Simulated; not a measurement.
**A run on Co3W that went wrong**

Someone meant to compute Co3W with PBE, plane waves and PAW and wrote this input. Its settings were carried over from an input for a code that works in rydberg.

```yaml
crystal:
  lattice:
    - [3.5668730067, 0.0, 0.0]
    - [0.0, 3.5668730067, 0.0]
    - [0.0, 0.0, 3.5668730067]
  atoms:
    - { symbol: Co, position: [0.5, 0.5, 0.0], spin: -0.32 }
    - { symbol: Co, position: [0.5, 0.0, 0.5], spin: -0.32 }
    - { symbol: Co, position: [0.0, 0.5, 0.5], spin: -0.32 }
    - { symbol: W, position: [0.0, 0.0, 0.0] }
basis:
  ecutwfc: 60
kpoints:
  mp_grid: { grid: [12, 12, 12] }
hamiltonian:
  xc: pbe
scf:
  occupations: { method: gaussian, width: 0.1 }
  max_iter: 55
output:
  forces: true
  stress: true
  eigenvalues: true
  populations: true
magnetization:
  spin_polarized: true
```

Command:

```bash
dft run input.yaml --threads 1 --pin off --max-ram 2560MiB --backend cpu --events-out ev --progress --plain --runs-dir out
```

Output, shortened (HF is the Harris–Foulkes energy, dr2 the density residual in eV):

```text
Warning: basis.ecutwfc = 60 eV is below the records' recommended 420 eV, and the density's cutoff is lower with it unless basis.ecutrho_ratio is high enough to keep the records' density cutoff: compare with a run at a higher cutoff
Pseudopotential: Co, paw, valence charge 17, recommended cutoff 420 eV (normal)
Pseudopotential: W, paw, valence charge 14, recommended cutoff 420 eV (normal)
Crystal: 4 atoms, lattice volume = 45.380 Å³
Basis set: ecut = 60 eV, 57 PW (Γ), exchange–correlation on 20×20×20 points (8 copies of the dense FFT grid, shifted against one another)
Bands: 40, of which v1, the nominal top of the filled ones, is band 33 counted from 1 (32 counted from 0)
Symmetry: 48 space group operations
Space group: Pm-3m (ITA 221), of the structure as read, at distance tolerance 3.6e-5 Å
k-points: 84 of 1728
Initial density: superposition of atomic densities
Starting moments: Σ|m| = 0.96 μB on 3 of 4 sites
SCF iter   1: HF=-24232.442302 eV  Δρ=1.72e0 (↑1.65e0 ↓1.72e0) dr2=3.00e3  dr2_m=5.57e-1  M=-0.025 μB ∫|m|=0.027 μB
SCF iter   2: HF=-23367.433437 eV  Δρ=1.36e0 (↑1.31e0 ↓1.36e0) dr2=2.00e3  dr2_m=2.74e-1  M=-0.021 μB ∫|m|=0.024 μB
spin=Collinear: Kerker preconditioning applied to the charge; magnetization (m = ρ↑ − ρ↓) channel mixes plain (no charge-response kernel on spin).
SCF iter   3: HF=-21677.333916 eV  Δρ=2.02e-1 (↑2.02e-1 ↓1.98e-1) dr2=7.39e1  dr2_m=6.86e-3  M=-0.002 μB ∫|m|=0.015 μB
SCF iter   4: HF=-21643.086072 eV  Δρ=3.79e-2 (↑3.79e-2 ↓3.79e-2) dr2=1.38e0  dr2_m=1.14e-5  M=0.001 μB ∫|m|=0.010 μB
   ...
SCF iter  14: HF=-21641.468684 eV  Δρ=1.96e-5 (↑1.96e-5 ↓1.73e-5) dr2=1.27e-6  dr2_m=1.54e-9  M=-0.000 μB ∫|m|=0.000 μB
SCF iter  15: HF=-21641.468683 eV  Δρ=9.93e-6 (↑9.93e-6 ↓8.74e-6) dr2=3.36e-7  dr2_m=3.19e-10  M=-0.000 μB ∫|m|=0.000 μB
SCF iter  16: F=-21641.468683 eV  HF=-21641.468683 eV  Δρ=2.77e-6 (↑2.77e-6 ↓2.46e-6) dr2=2.77e-8  dr2_m=2.10e-11  M=-0.000 μB ∫|m|=0.000 μB
the search or the solves at the SCF's close seem to have found levels that the self-consistency loop had missed (the run counts 10). By its estimate they hold under 1e-12 electrons; where the run keeps them, the occupations were computed again with them
Error: refused after 16 iterations: one_centre_occupation = 2.09e0 (threshold 2.00e0); read on the Co atom at site 2 (counted from 0), in its partial waves of l = 1. The loop had accepted its state. The figure is how many electrons the atom's PAW partial-wave expansion lays in one spin orbital inside its sphere …
```

Task: Name the fault and the cure.

Result: The fault is a cutoff meant in rydberg typed as eV. A bare number is read in eV; 1 Ry is 13.606 eV. The cure is a cutoff in eV, here the recommended one.

Mended input, as a difference (which also takes the iteration limit and starting moments of the reference run):

```diff
 crystal:
   atoms:
-    - { symbol: Co, position: [0.5, 0.5, 0.0], spin: -0.32 }
-    - { symbol: Co, position: [0.5, 0.0, 0.5], spin: -0.32 }
-    - { symbol: Co, position: [0.0, 0.5, 0.5], spin: -0.32 }
+    - { symbol: Co, position: [0.5, 0.5, 0.0], spin: -0.28 }
+    - { symbol: Co, position: [0.5, 0.0, 0.5], spin: -0.28 }
+    - { symbol: Co, position: [0.0, 0.5, 0.5], spin: -0.28 }
 basis:
-  ecutwfc: 60
+  ecutwfc: 420
 scf:
-  max_iter: 55
```

With the mended input the run converges and gives a pressure of 6.85 GPa, site moments (μB) Co -0.29 (×3), W +0.09.

The mended run took 17 s on 1 thread of Intel(R) Xeon(R) Platinum 8488C (Sapphire Rapids) (shared host), peak memory 0.61 GiB.